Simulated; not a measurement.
# CuPt (R-3m) in the unnamed code: a series of runs

The runs below take CuPt through single point, equation of state, with HSE06.

Everything below comes from runs of the unnamed code. Logs are shortened: lines on timing, memory, paths and dates and some standing lists are left out, and cuts for length are marked.

### 1 The structure

The structure is trigonal, space group R-3m (No. 166). The conventional cell has a = 2.725 Å, b = 2.725 Å, c = 12.733 Å, α = 90.00°, β = 90.00°, γ = 120.00°. Pt (site symmetry -3m) has 6 Cu at 2.64 Å and 6 Pt at 2.72 Å as nearest neighbours. Cu (site symmetry -3m) is surrounded by 6 Pt at 2.64 Å and 6 Cu at 2.72 Å.

The cell comes from a database or a generator and needn't be the stable form of this composition.

### 2 Single point, HSE06, 12.82 Å³/atom (volume scaled by 0.94)

File input:

```
crystal:
  lattice:
    - [1.3344871883, 0.7704665374, 4.1578091473]
    - [-1.3344871883, 0.7704665374, 4.1578091473]
    - [0.0, -1.5409330749, 4.1578091473]
  atoms:
    - { symbol: Pt, position: [0.5, 0.5, 0.5] }
    - { symbol: Cu, position: [0.0, 0.0, 0.0] }
hamiltonian:
  xc: hse06
  pseudopotentials: { kind: paw }
kpoints:
  mp_grid: { grid: [8, 8, 8] }
scf:
  occupations: { method: fermi_dirac, width: 0.05 }
output:
  forces: true
  stress: true
  eigenvalues: true
```

Potentials or basis: unnamed-code PAW.

Output:

```text
[... 2 lines left out ...]
basis.fft_grid_basis auto: the FFT boxes are laid along the combinations [[1, 0, -1], [0, 1, -1], [0, 0, 1]] of the cell's own vectors, 2.669, 2.669 and 4.434 Å long. The dense box has 18×18×30 points. Along the cell's own vectors, as sized, it would have 30×30×30, 2.78 times as many. Of the 12 symmetry operations that the crystal satisfies within crystal.symmetry.tolerance (time reversal apart; of a slab, those that keep its plane) the dense box along the cell's own vectors carries 12, and the one as laid loses 8 of those. basis.fft_grid_basis: typed keeps the cell's own vectors: state it where this run's energies or levels are differenced outside the engine with another run's, or held beside a run that keeps those vectors.
GPUs: using 1 of 1 available (devices: 1).
Engine: dft, x86_64-unknown-linux-gnu
Pseudopotentials: kind: paw
Pseudopotential: Pt, paw, valence charge 18, recommended cutoff 420 eV (normal), Pt.paw
Pseudopotential: Cu, paw, valence charge 19, recommended cutoff 420 eV (normal), Cu.paw
Functional definition: HSE06
  parameter a = 0.25
  parameter omega = 0.11/bohr
  exchange = pbe_x - a*pbe_x_sr(omega) + a*exact_x_sr(omega)
  correlation = pbe_c
device memory: the entry about to start is reckoned to put 0.9 GiB on a device that reports 73.9 GiB free (of which the cap on the GPU budget leaves the run 18.0 GiB)
GPU FFT provider: cuFFT
GPU libraries: cuBLAS 13.8.2, cuFFT 12.4.0, cuSOLVER 12.3.4
Crystal: 2 atoms, lattice volume = 25.650 Å³
Basis set: ecut = 420 eV, 523 PW (Γ), FFT grids on a1−a3, a2−a3, a3, exchange–correlation on 36×36×60 points (8 copies of the dense FFT grid, shifted against one another)
Bands: 23, of which v1, the nominal top of the filled ones, is band 19 counted from 1 (18 counted from 0)
Symmetry: 12 space group operations
Space group: R-3m (ITA 166), of the structure as read, at distance tolerance 2.9e-5 Å
k-points: 65 of 512
Non-local potential: Pt, projectors of the file, l = 0: 3, l = 1: 2, l = 2: 2, l = 3: 1
Non-local potential: Cu, projectors of the file, l = 0: 3, l = 1: 2, l = 2: 3, l = 3: 1
PAW form: soft (Blöchl's): semilocal exchange-correlation on the pseudo side does not see the compensation charge
PAW frozen core: Pt, regenerated for the run's functional, and the local potential with it (the file was generated under x = pbe(κ = 0.804, μ = 0.2195149727645171), c = pbe(β = 0.06672455060314922))
PAW frozen core: Cu, regenerated for the run's functional, and the local potential with it (the file was generated under x = pbe(κ = 0.804, μ = 0.2195149727645171), c = pbe(β = 0.06672455060314922))
PAW one-centre angular grid: Pt, 590 points (default); XC on 64 Gauss nodes
PAW one-centre angular grid: Cu, 590 points (default); XC on 64 Gauss nodes
Initial density: superposition of atomic densities (neutral atoms: chi_scale 0, normalization atom), corrected by the library's trained network
Initial wavefunctions: pseudopotential atomic-orbital guess
GPU buffer pool allocated for 9720 grid points (all kernels)
GPU transforms: local potential and band sums: pruned to the plane-wave sphere, on 18×18×30
Functional: x = pbe(κ = 0.804, μ = 0.2195149727645171), c = pbe(β = 0.06672455060314922), warm-up for x = pbe(κ = 0.804, μ = 0.2195149727645171) + 0.25 (exact − pbe) at short range (hse, ω = 0.20786987370883472 Å⁻¹), c = pbe(β = 0.06672455060314922); HSE06 as pw.x's `hse` composes it (authors' and Libxc's form: `xc: wpbeh`)
SCF iter   1: F=—  HF=-19148.346758 eV  |F-HF|=—  |Δ(HF+E_count)|=         —  Δρ=7.99e-3  dr2=1.89e-2  ethr=1.77e-3  ⟨swp⟩=7.7  Hψ=6330  notcnv=0
preconditioner: auto → Kerker (q_TF=auto, 2.900 Å⁻¹)  [metal: Δε(μ)=0.010 eV  Ē_g=11.341 eV  σ=0.050 eV  W_gap=0.05  n_scr=14 (ndim 8)  ℏωp=33.6 eV  f_vac=0.000  D(μ)=1.80/eV (n_scr^D=22)]
SCF iter   2: F=—  HF=-19148.344839 eV  |F-HF|=—  |Δ(HF+E_count)|=   1.92e-3  Δρ=3.94e-3  dr2=5.86e-3  ethr=5.11e-5  ⟨swp⟩=3.8  Hψ=3141  notcnv=0  defer=51
SCF iter   3: F=—  HF=-19148.343887 eV  |F-HF|=—  |Δ(HF+E_count)|=   9.52e-4  Δρ=1.16e-3  dr2=6.34e-4  ethr=1.58e-5  ⟨swp⟩=3.0  Hψ=2935  notcnv=0  defer=6
SCF iter   4: F=—  HF=-19148.343814 eV  |F-HF|=—  |Δ(HF+E_count)|=   7.27e-5  Δρ=7.46e-4  dr2=1.19e-4  ethr=1.71e-6  ⟨swp⟩=3.0  Hψ=2942  notcnv=0  defer=1
SCF iter   5: F=—  HF=-19148.343777 eV  |F-HF|=—  |Δ(HF+E_count)|=   3.67e-5  Δρ=1.84e-4  dr2=1.31e-5  ethr=3.22e-7  ⟨swp⟩=3.0  Hψ=3261  notcnv=0  defer=1
iter 6 solved again at ethr=1.40e-9 eV; its pass at ethr=3.55e-8 eV (dr2=5.19e-7 eV) is discarded
SCF iter   6: F=—  HF=-19148.343776 eV  |F-HF|=—  |Δ(HF+E_count)|=   1.65e-6  Δρ=4.46e-5  dr2=5.17e-7  ethr=1.40e-9  ⟨swp⟩=2.3  Hψ=6026  notcnv=0
SCF iter   7: F=—  HF=-19148.343776 eV  |F-HF|=—  |Δ(HF+E_count)|=   8.22e-8  Δρ=1.92e-5  dr2=7.36e-8  ethr=1.40e-9  ⟨swp⟩=3.0  Hψ=3458  notcnv=0
SCF iter   8: F=—  HF=-19148.343776 eV  |F-HF|=—  |Δ(HF+E_count)|=   7.00e-9  Δρ=3.10e-6  dr2=1.22e-9  ethr=1.99e-10  ⟨swp⟩=3.0  Hψ=2858  notcnv=0
SCF iter   9: F=-19148.343776 eV  HF=-19148.343776 eV  |F-HF|=2.91e-11  |Δ(HF+E_count)|=  4.44e-10  Δρ=9.81e-7  dr2=1.47e-10  ethr=3.30e-12  ⟨swp⟩=3.1  Hψ=3108  notcnv=0
SCF 1 converged in 9 iterations: F = -19148.343776 eV  dr2 = 1.47e-10
device memory: the entry about to start is reckoned to put 1.5 GiB on a device that reports 65.9 GiB free (of which the cap on the GPU budget leaves the run 18.0 GiB)
GPU FFT provider: cuFFT
GPU libraries: cuBLAS 13.8.2, cuFFT 12.4.0, cuSOLVER 12.3.4
[... 2 lines left out ...]
GPU buffer pool allocated for 9720 grid points (all kernels)
GPU transforms: local potential and band sums: pruned to the plane-wave sphere, on 18×18×30
Functional: x = pbe(κ = 0.804, μ = 0.2195149727645171) + 0.25 (exact − pbe) at short range (hse, ω = 0.20786987370883472 Å⁻¹), c = pbe(β = 0.06672455060314922); HSE06 as pw.x's `hse` composes it (authors' and Libxc's form: `xc: wpbeh`)
Exchange kernel: α = 0.2500, screened, ω = 0.2079 Å⁻¹, Wigner–Seitz truncation, v(0) = 1046.2086 eV·Å³, q-mesh 8×8×8, nearest image of the exchange supercell L = 21.35 Å, pair-density grid 16×16×30, without the augmentation charges, whose exchange is taken in its separable form by FFT convolution over the k-point mesh (the finest that the files' search goes to), smooth part of the exact exchange by density-matrix convolution in up to 4.84 GiB of GPU memory as planned if the GPU has room (build and FFT work areas not counted)
Frozen-core exchange: fock
[... 11 lines left out ...]
SCF 2 stopped early in 9 iterations: F = -19149.653837 eV  dr2 = 2.35e-6
hybrid outer 1: dexx = +2.097e-2 eV, tail = 1.21e-4 eV
GPU FFT provider: cuFFT
GPU libraries: cuBLAS 13.8.2, cuFFT 12.4.0, cuSOLVER 12.3.4
GPU buffer pool allocated for 9720 grid points (all kernels)
GPU transforms: local potential and band sums: pruned to the plane-wave sphere, on 18×18×30
Exchange kernel: α = 0.2500, screened, ω = 0.2079 Å⁻¹, Wigner–Seitz truncation, v(0) = 1046.2086 eV·Å³, q-mesh 8×8×8, nearest image of the exchange supercell L = 21.35 Å, pair-density grid 16×16×30, without the augmentation charges, whose exchange is taken in its separable form by FFT convolution over the k-point mesh (the finest that the files' search goes to), smooth part of the exact exchange by density-matrix convolution in up to 4.84 GiB of GPU memory as planned if the GPU has room (build and FFT work areas not counted)
Frozen-core exchange: fock
[... 5 lines left out ...]
SCF 3 converged in 4 iterations: F = -19149.654221 eV  dr2 = 9.55e-9
  Residual-converged pass: ⟨swp⟩=3.0  Hψ=3123  notcnv=0  max |occ|·‖R‖ = 2.4e-6 eV (tolerance 2.4e-6 eV)  dr2=9.54e-9  dr2_onsite=1.85e-9  max |Δocc| = 2.1e-12
hybrid outer 2: dexx = +1.251e-6 eV, tail = 1.03e-7 eV, Δε = 1.00e-2 eV (about 4.19e-4 eV left of the loop's levels)
GPU FFT provider: cuFFT
GPU libraries: cuBLAS 13.8.2, cuFFT 12.4.0, cuSOLVER 12.3.4
GPU buffer pool allocated for 9720 grid points (all kernels)
GPU transforms: local potential and band sums: pruned to the plane-wave sphere, on 18×18×30
Exchange kernel: α = 0.2500, screened, ω = 0.2079 Å⁻¹, Wigner–Seitz truncation, v(0) = 1046.2086 eV·Å³, q-mesh 8×8×8, nearest image of the exchange supercell L = 21.35 Å, pair-density grid 16×16×30, without the augmentation charges, whose exchange is taken in its separable form by FFT convolution over the k-point mesh (the finest that the files' search goes to), smooth part of the exact exchange by density-matrix convolution in up to 4.84 GiB of GPU memory as planned if the GPU has room (build and FFT work areas not counted)
Frozen-core exchange: fock
[... 2 lines left out ...]
SCF 4 converged in 2 iterations: F = -19149.654221 eV  dr2 = 1.97e-9
  Residual-converged pass: ⟨swp⟩=3.0  Hψ=3118  notcnv=0  max |occ|·‖R‖ = 2.4e-6 eV (tolerance 2.4e-6 eV)  dr2=1.96e-9  dr2_onsite=3.05e-10  max |Δocc| = 1.0e-12
hybrid outer 3: dexx = +2.556e-9 eV, tail = 4.58e-9 eV, Δε = 2.50e-4 eV (about 7.72e-5 eV left of the loop's levels), ΔF = 3.03e-28 eV/Å (tail inf)
hybrid SCF converged: 3 outer / 15 inner (+9 warm-up), last move |dexx| = 2.56e-9 eV, tail = 4.58e-9 eV
Stability not checked: this state was not tested for a lower state beside it, because the functional holds exact exchange (a hybrid, or Hartree-Fock), whose exchange loop this test does not read (fock_operator; see scf.lower_state_search)
Free energy (F): -19149.654221 eV
Frozen-core exchange: fock
Harris-Foulkes:  -19149.654221 eV  (|F-HF|=7.97e-10)
Internal energy: -19149.642128 eV  (E = F + TS)
E sigma→0 (E₀):  -19149.648174 eV
Entropy (-TS):   -0.012093 eV (-6.047 meV/atom)
Fermi energy:    20.991584 eV
--- Per-component energies (eV) ---
  E_band       = -523.924230
  E_kinetic    = 943.521533
  E_local      = -5491.581098  (includes V_loc(G=0)·N_el)
  E_nonlocal   = 605.453637
  E_hartree    = 2358.906393
  E_xc         = -281.035221
  E_vxc        = -332.355709  (∫ρ·V_xc dr)
  E_exx        = -173.197405  (= α·E_x^exact, valence–valence)
  E_paw        = -11028.245364  (= ΣΔE_a)
  E_vpaw       = -620.381979  (= ΣTr[D̂ρ^β])
  E_aug_tail   = 0.000453  (compensation charges beyond the density's cutoff)
  E_ewald      = -6081.211996
  E_core_change = -2.253059  (= ΣΔE_core)
  E_smearing   = -0.012093  (= −TS)
  E_closure    = 0.000000  (closes the sum)
  Σ components = -19149.654221   (vs F -19149.654221, Δ=0.00e0)
--- Forces (eV/Å), atoms counted from 1 ---
  atom   1  Pt     0.00000000     0.00000000    -0.00000000
  atom   2  Cu     0.00000000    -0.00000000    -0.00000000
  max |Σ_I F_I| component: 2.69e-28 eV/Å
--- Stress (GPa, compression-positive) ---
       16.439633       0.000000       0.000000
        0.000000      16.439633      -0.000000
       -0.000000      -0.000000      17.335840
  P = ⅓ Tr σ = 16.7384 GPa (167.384 kbar)
--- Band table (eV; the first three rows and the last of 65) ---
  k-point 0: bands = ["-96.7840", "-81.6697", "-52.6236", "-52.5612", "-52.5612", "-34.5024", "-34.3544", "-34.3544", "10.0410", "13.4853", "16.3231", "16.3231", "16.9430", "16.9430", "17.2134", "18.2316", "18.2316", "20.2847", "20.2847", "21.1596", "28.6767", "37.5930", "41.0699"]
  k-point 1: bands = ["-96.7831", "-81.6630", "-52.6227", "-52.5699", "-52.5636", "-34.4919", "-34.4522", "-34.3787", "10.7055", "13.9230", "16.0170", "16.7019", "16.7314", "17.0894", "17.3304", "18.0310", "18.3808", "18.4151", "20.0741", "23.5192", "28.8419", "38.0235", "39.3635"]
  k-point 2: bands = ["-96.7810", "-81.6466", "-52.6204", "-52.5908", "-52.5695", "-34.6861", "-34.4660", "-34.4374", "12.3382", "14.6230", "15.7679", "15.9900", "17.1703", "17.2848", "17.3340", "17.6103", "18.2381", "19.1638", "19.6205", "25.8370", "29.8550", "33.6278", "38.5228"]
  k-point 64: bands = ["-96.7839", "-81.6700", "-52.6216", "-52.5610", "-52.5610", "-34.5027", "-34.3546", "-34.3546", "11.4796", "13.8960", "16.4046", "16.7548", "16.7548", "17.0781", "17.2877", "17.2877", "17.9743", "17.9743", "19.4613", "19.4613", "35.2699", "38.1169", "39.2166"]
```

It took 58 s on 1 × NVIDIA H100 80GB HBM3 with 2 threads of AMD EPYC 7R13 (Zen 3), shared host; peak memory 3.4 GiB.

What came out:

| Item | Value |
| --- | --- |
| Free energy | -19149.6542 eV |
| Pressure | 16.7 GPa |
| Band gap on the k mesh | none (metal or under the smearing width) |

Caveat: the PAW data sets come from PBE, with cores solved anew for the run's functional, which leaves a small shift of forces and pressure; the thresholds are loose for stress.

### 3 Single point, HSE06, 13.10 Å³/atom (volume scaled by 0.96)

Changes to input since step 2:

```diff
@@ -2,5 +2,5 @@
   lattice:
-    - [1.3344871883, 0.7704665374, 4.1578091473]
-    - [-1.3344871883, 0.7704665374, 4.1578091473]
-    - [0.0, -1.5409330749, 4.1578091473]
+    - [1.3438852951, 0.7758925369, 4.1870904581]
+    - [-1.3438852951, 0.7758925369, 4.1870904581]
+    - [0.0, -1.5517850738, 4.1870904581]
   atoms:
@@ -19 +19,5 @@
   eigenvalues: true
+  write_density: true
+  write_potential: true
+  elf: true
+  volumetric_format: npy
```

Potentials or basis: unnamed-code PAW.

Run time: 52 s. Hardware: 1 × NVIDIA H100 80GB HBM3 with 2 threads of AMD EPYC 7R13 (Zen 3), shared host; peak memory 3.5 GiB.

The run converged. Its results:

```
Free energy            : -19149.7012 eV
Pressure               : 11.0 GPa
Band gap on the k mesh : none (metal or under the smearing width)
```

Caveat: the PAW data sets come from PBE, with cores solved anew for the run's functional, which leaves a small shift of forces and pressure; the thresholds are loose for stress.

### 4 Single point, HSE06, 13.37 Å³/atom (volume scaled by 0.98)

File input:

```
crystal:
  lattice:
    - [1.3531537624, 0.781243689, 4.2159678566]
    - [-1.3531537624, 0.781243689, 4.2159678566]
    - [0.0, -1.562487378, 4.2159678566]
  atoms:
    - { symbol: Pt, position: [0.5, 0.5, 0.5] }
    - { symbol: Cu, position: [0.0, 0.0, 0.0] }
hamiltonian:
  xc: hse06
  pseudopotentials: { kind: paw }
kpoints:
  mp_grid: { grid: [8, 8, 8] }
scf:
  occupations: { method: fermi_dirac, width: 0.05 }
output:
  forces: true
  stress: true
  eigenvalues: true
```

Wall time 52 s (1 × NVIDIA H100 80GB HBM3 with 2 threads of AMD EPYC 7R13 (Zen 3), shared host); peak memory 3.4 GiB.

It converged, with:

| Item | Value |
| --- | --- |
| Free energy | -19149.7298 eV |
| Pressure | 5.9 GPa |
| Band gap on the k mesh | none (metal or under the smearing width) |

Caveat: the PAW data sets come from PBE, with cores solved anew for the run's functional, which leaves a small shift of forces and pressure; the thresholds are loose for stress.

### 5 Single point, HSE06, 13.64 Å³/atom

Changes to input since step 4:

```diff
@@ -2,5 +2,5 @@
   lattice:
-    - [1.3531537624, 0.781243689, 4.2159678566]
-    - [-1.3531537624, 0.781243689, 4.2159678566]
-    - [0.0, -1.562487378, 4.2159678566]
+    - [1.3622969706, 0.7865225227, 4.24445499]
+    - [-1.3622969706, 0.7865225227, 4.24445499]
+    - [0.0, -1.5730450454, 4.24445499]
   atoms:
```

Run time: 52 s. Hardware: 1 × NVIDIA H100 80GB HBM3 with 2 threads of AMD EPYC 7R13 (Zen 3), shared host; peak memory 3.5 GiB.

The run converged. Its results:

```
Free energy            : -19149.7421 eV
Pressure               : 1.4 GPa
Band gap on the k mesh : none (metal or under the smearing width)
```

Caveat: the PAW data sets come from PBE, with cores solved anew for the run's functional, which leaves a small shift of forces and pressure; the thresholds are loose for stress.

### 6 Single point, HSE06, 13.92 Å³/atom (volume scaled by 1.02)

Changes to input since step 5:

```diff
@@ -2,5 +2,5 @@
   lattice:
-    - [1.3622969706, 0.7865225227, 4.24445499]
-    - [-1.3622969706, 0.7865225227, 4.24445499]
-    - [0.0, -1.5730450454, 4.24445499]
+    - [1.3713190678, 0.7917314329, 4.2725647826]
+    - [-1.3713190678, 0.7917314329, 4.2725647826]
+    - [0.0, -1.5834628659, 4.2725647826]
   atoms:
```

Potentials or basis: unnamed-code PAW.

Run time: 45 s. Hardware: 1 × NVIDIA H100 80GB HBM3 with 2 threads of AMD EPYC 7R13 (Zen 3), shared host; peak memory 3.6 GiB.

It converged, with:

* Free energy: -19149.7399 eV
* Pressure: -2.6 GPa
* Band gap on the k mesh: none (metal or under the smearing width)

Caveat: the PAW data sets come from PBE, with cores solved anew for the run's functional, which leaves a small shift of forces and pressure; the thresholds are loose for stress.

### 7 Single point, HSE06, 14.19 Å³/atom (volume scaled by 1.04)

Changes to input since step 6:

```diff
@@ -2,5 +2,5 @@
   lattice:
-    - [1.3713190678, 0.7917314329, 4.2725647826]
-    - [-1.3713190678, 0.7917314329, 4.2725647826]
-    - [0.0, -1.5834628659, 4.2725647826]
+    - [1.3802239866, 0.7968726902, 4.3003094872]
+    - [-1.3802239866, 0.7968726902, 4.3003094872]
+    - [0.0, -1.5937453804, 4.3003094872]
   atoms:
@@ -19 +19,5 @@
   eigenvalues: true
+  write_density: true
+  write_potential: true
+  elf: true
+  volumetric_format: npy
```

It took 34 s on 1 × NVIDIA H100 80GB HBM3 with 2 threads of AMD EPYC 7R13 (Zen 3), shared host; peak memory 3.7 GiB.

It converged, with:

| Item | Value |
| --- | --- |
| Free energy | -19149.7252 eV |
| Pressure | -6.0 GPa |
| Band gap on the k mesh | none (metal or under the smearing width) |

Caveat: the PAW data sets come from PBE, with cores solved anew for the run's functional, which leaves a small shift of forces and pressure; the thresholds are loose for stress.

### 8 Single point, HSE06, 14.46 Å³/atom (volume scaled by 1.06)

File input:

```
crystal:
  lattice:
    - [1.3890154592, 0.8019484493, 4.327700732]
    - [-1.3890154592, 0.8019484493, 4.327700732]
    - [0.0, -1.6038968985, 4.327700732]
  atoms:
    - { symbol: Pt, position: [0.5, 0.5, 0.5] }
    - { symbol: Cu, position: [0.0, 0.0, 0.0] }
hamiltonian:
  xc: hse06
  pseudopotentials: { kind: paw }
kpoints:
  mp_grid: { grid: [8, 8, 8] }
scf:
  occupations: { method: fermi_dirac, width: 0.05 }
output:
  forces: true
  stress: true
  eigenvalues: true
```

It took 37 s on 1 × NVIDIA H100 80GB HBM3 with 2 threads of AMD EPYC 7R13 (Zen 3), shared host; peak memory 3.8 GiB.

It converged, with:

| Item | Value |
| --- | --- |
| Free energy | -19149.6995 eV |
| Pressure | -9.0 GPa |
| Band gap on the k mesh | none (metal or under the smearing width) |

Caveat: the PAW data sets come from PBE, with cores solved anew for the run's functional, which leaves a small shift of forces and pressure; the thresholds are loose for stress.

### 9 Equation of state, HSE06

Potentials or basis: unnamed-code PAW.

This step only gathers the single runs of the series.

Results:

- Equilibrium volume: 13.74 Å³/atom
- Bulk modulus at fixed shape and positions: 202 GPa
- Pressure derivative of the bulk modulus: 5.5

Energy against volume, from the lowest point:
```csv
volume (Å³/atom),energy (meV/atom)
12.825,43.93
13.098,20.42
13.371,6.15
13.644,0.00
13.916,1.08
14.189,8.44
14.462,21.30
```

Caveat: the cell was scaled at fixed shape and fractional positions, which overstates the stiffness of a crystal with free parameters, most of all of layers and chains; the PAW data sets were made with another functional, which shifts forces and pressure a little.
